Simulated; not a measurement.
The cell is COD entry 1538200, as deposited and not checked against the literature; nothing was relaxed. The listed cell was then made from it by scaling, straining or moving an atom.

An input for NbRu: DFT, PBEsol, all-electron PAW with datasets made for the crystal, scalar-relativistic.

Command: `dft run input.yaml --threads 1 --pin off --max-ram 3072MiB --backend cpu --events-out ev --progress --plain --runs-dir out` The run took 16 s on 1 thread of Arm Neoverse V2, on a shared host, peak memory 0.65 GiB.

```yaml
crystal:
  lattice:
    - [3.0, 0.0, 0.0]
    - [0.0, 3.0, 0.0]
    - [0.0, 0.0, 3.3462]
  atoms:
    - { symbol: Nb, position: [0.0, 0.0, 0.0] }
    - { symbol: Ru, position: [0.5, 0.5, 0.5] }
kpoints:
  mp_grid: { grid: [11, 11, 10] }
scf:
  occupations: { method: fermi_dirac, width: 0.05 }
hamiltonian:
  xc: pbesol
  pseudopotentials: { kind: all_electron, datasets: crystal }
output:
  forces: true
  stress: true
  eigenvalues: true
  efg: { contact_densities: true }
```

Set-up and iterations as logged by the program (the results part is left out, to be predicted):

```
hamiltonian.pseudopotentials.datasets: crystal makes datasets for this crystal and solves the spheres of its atoms anew in each pass: cutoff 260.0 eV, the density's 1040.0 eV; for an error of 0.50 meV an atom under PBE, 1.0 meV for the cell; an energy difference from a run of another recipe may be off by several times the error for the cell, under r2SCAN by more, where some 0.1 meV an atom stays at smaller errors; Nb in spheres of 1.344 Å, 13 of its electrons in bands; Ru in spheres of 1.355 Å, 16 of its electrons in bands
band count auto-derived: 21 (N_el = 29.0; filled up to band 15; 19 by the electrons, moments and atoms)
Engine: dft
Pseudopotentials: kind: all_electron
Pseudopotential: Nb, paw, valence charge 13, recommended cutoff 260 eV (normal), Koelling and Harmon's equation, gaussian nucleus
Pseudopotential: Ru, paw, valence charge 16, recommended cutoff 260 eV (normal), Koelling and Harmon's equation, gaussian nucleus
Functional definition: PBEsol
  exchange = pbesol_x
  correlation = pbesol_c
Crystal: 2 atoms, lattice volume = 30.116 Å³
Basis set: ecut = 260 eV, 277 PW (Γ), exchange–correlation on 32×32×36 points (8 copies of the dense FFT grid, shifted against one another)
Bands: 21, of which v1, the nominal top of the filled ones, is band 15 counted from 1 (14 counted from 0)
Symmetry: 16 space group operations
Space group: P4/mmm (ITA 123), of the structure as read, at distance tolerance 3.1e-5 Å
k-points: 126 of 1210
Non-local potential: Nb, projectors of the file, l = 0: 2, l = 1: 2, l = 2: 2
Non-local potential: Ru, projectors of the file, l = 0: 2, l = 1: 2, l = 2: 2
PAW form: soft (Blöchl's): semilocal exchange-correlation on the pseudo side does not see the compensation charge
PAW one-centre angular grid: Nb, 590 points (default); XC on its mesh's 1881 points in the sphere
PAW one-centre angular grid: Ru, 590 points (default); XC on its mesh's 1875 points in the sphere
Initial density: superposition of atomic densities (neutral atoms: chi_scale 0, normalization atom)
Initial wavefunctions: pseudopotential atomic-orbital guess
Functional: x = pbesol(κ = 0.804, μ = 0.12345679012345678), c = pbesol(β = 0.046)
iter 1 solved again at ethr=1.37e-2 eV; its pass at ethr=1.00e-1 eV (dr2=3.96e0 eV) is discarded
SCF iter   1: F=—  HF=-227123.559059 eV  |F-HF|=—  |Δ(HF+E_count)|=         —  Δρ=1.14e-1  dr2=4.07e0  ethr=1.37e-2  ⟨swp⟩=2.4  Hψ=13395  notcnv=0
SCF iter   2: F=—  HF=-227122.798662 eV  |F-HF|=—  |Δ(HF+E_count)|=   7.60e-1  Δρ=6.70e-2  dr2=1.54e0  ethr=1.37e-2  ⟨swp⟩=2.0  Hψ=5292  notcnv=0
SCF iter   3: F=—  HF=-227123.077378 eV  |F-HF|=—  |Δ(HF+E_count)|=   2.79e-1  Δρ=1.31e-1  dr2=9.23e0  ethr=5.31e-3  ⟨swp⟩=3.6  Hψ=7382  notcnv=0  recentre
SCF iter   4: F=—  HF=-227122.189544 eV  |F-HF|=—  |Δ(HF+E_count)|=   8.88e-1  Δρ=2.19e-2  dr2=2.04e-1  ethr=5.31e-3  ⟨swp⟩=3.0  Hψ=6499  notcnv=0
iter 5 solved again at ethr=3.39e-5 eV; its pass at ethr=7.02e-4 eV (dr2=9.83e-3 eV) is discarded
SCF iter   5: F=—  HF=-227122.247124 eV  |F-HF|=—  |Δ(HF+E_count)|=   5.76e-2  Δρ=5.45e-3  dr2=9.86e-3  ethr=3.39e-5  ⟨swp⟩=2.0  Hψ=11163  notcnv=0
SCF iter   6: F=—  HF=-227122.250944 eV  |F-HF|=—  |Δ(HF+E_count)|=   3.82e-3  Δρ=2.12e-3  dr2=1.27e-3  ethr=3.39e-5  ⟨swp⟩=3.0  Hψ=5414  notcnv=0
SCF iter   7: F=—  HF=-227122.252582 eV  |F-HF|=—  |Δ(HF+E_count)|=   1.64e-3  Δρ=2.73e-4  dr2=1.13e-5  ethr=4.39e-6  ⟨swp⟩=3.0  Hψ=6299  notcnv=0
SCF iter   8: F=—  HF=-227122.252584 eV  |F-HF|=—  |Δ(HF+E_count)|=   1.62e-6  Δρ=8.26e-5  dr2=9.94e-7  ethr=3.88e-8  ⟨swp⟩=3.0  Hψ=4937  notcnv=0
SCF iter   9: F=—  HF=-227122.252584 eV  |F-HF|=—  |Δ(HF+E_count)|=   7.68e-9  Δρ=3.88e-5  dr2=4.36e-7  ethr=3.43e-9  ⟨swp⟩=3.0  Hψ=5249  notcnv=0
SCF iter  10: F=-227122.252583 eV  HF=-227122.252584 eV  |F-HF|=1.09e-8  |Δ(HF+E_count)|=   5.62e-8  Δρ=5.47e-6  dr2=1.49e-8  ethr=1.50e-9  ⟨swp⟩=2.0  Hψ=4553  notcnv=0
```

Spin polarisation is left out, and whether a magnetic state lies lower isn't shown here.

**Question.** What pressure will this run report?

**Answer.** 7.38 GPa (positive in compression).
